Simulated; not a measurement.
Computed with DFT PBE, scalar-relativistic, plane waves, PAW. All cells share a 420 eV cutoff and Γ-centred k meshes spaced at most about 0.3 Å⁻¹ (about 0.25 or finer for metals, 2π included). No spin polarisation.

Each guess is relaxed in cell and atoms at zero pressure, on a coarse mesh first where it starts far from rest and then on a converged one. The steps can't lower the symmetry of the start, but it can rise. Energies are static (0 K, no zero-point motion).

Two unrelaxed guesses for Ca₃SnO:

A.

```xyz
5
Lattice="2.7909 -3.4335 0.0000 2.7909 3.4335 0.0000 0.0000 0.0000 5.5722" Properties=species:S:1:pos:R:3 pbc="T T T"
Ca    2.7909   -1.3380    2.7861
Ca    2.7909    1.3380    2.7861
Ca    2.7909    0.0000    0.0000
Sn    0.0000    0.0000    0.0000
O     0.0000    0.0000    2.7861
```

B.

```xyz
5
Lattice="6.0832 0.0000 0.0000 0.0000 3.2968 2.7274 0.0000 -3.2968 2.7274" Properties=species:S:1:pos:R:3 pbc="T T T"
Ca    3.0416    1.3474    2.1741
Ca    3.0416   -1.3474    2.1741
Ca    0.0000    0.0000    4.8219
Sn    3.0416    0.0000    5.0957
O     0.0000    0.0000    2.7930
```

Question: Where do they end, and which end is lower?

Answer: B ends lower, by 0.62 eV/atom. A: Cmmm at 21.4 Å³/atom → Cmmm at 33.2 Å³/atom; B: Amm2 at 21.9 Å³/atom → Amm2 at 27.7 Å³/atom. Counting Ca or Sn atoms around O (for each partner element, those within 1.25 times its shortest distance or 1.15 times the sum of covalent radii, where it is the nearest in units of that sum or under 1.3), the end of A has O 2 and the end of B has O 5. End of A. Conventional cell: a = 6.899 Å, b = 7.964 Å, c = 6.051 Å. Ca on a site of symmetry m2m is surrounded by 1 O at 1.99 Å, 4 Ca at 3.45–3.62 Å and 2 Sn at 3.62 Å; around Sn lie 2 O at 3.03 Å, 6 Ca at 3.45–3.62 Å and 2 Ca at 3.98 Å; O is surrounded by 2 Ca at 1.99 Å and 2 Sn at 3.03 Å; 1 more site not described. End of B. Conventional cell: a = 3.513 Å, b = 9.184 Å, c = 8.601 Å. Ca on a site of symmetry m has 2 O at 2.40 Å, 1 Ca at 3.05 Å, 2 Sn at 3.33–3.36 Å and 6 Ca at 3.51–3.83 Å; Sn is surrounded by 6 Ca at 3.28–3.36 Å, 2 Sn at 3.51 Å and 2 O at 4.01 Å; O is surrounded by 1 Ca at 2.23 Å, 4 Ca at 2.40 Å, 2 O at 3.51 Å and 2 Sn at 4.01 Å; 1 more site not described.

Ends held by symmetry can be saddle points. Neither end is the lowest form computed: that has the antiperovskite type, space group Pm-3m (No. 221), is reached from a cell as deposited in COD and lies 0.42 eV/atom below the better end. Some structure types and database cells were kept out of the candidates from the start, so a known form may be missing.
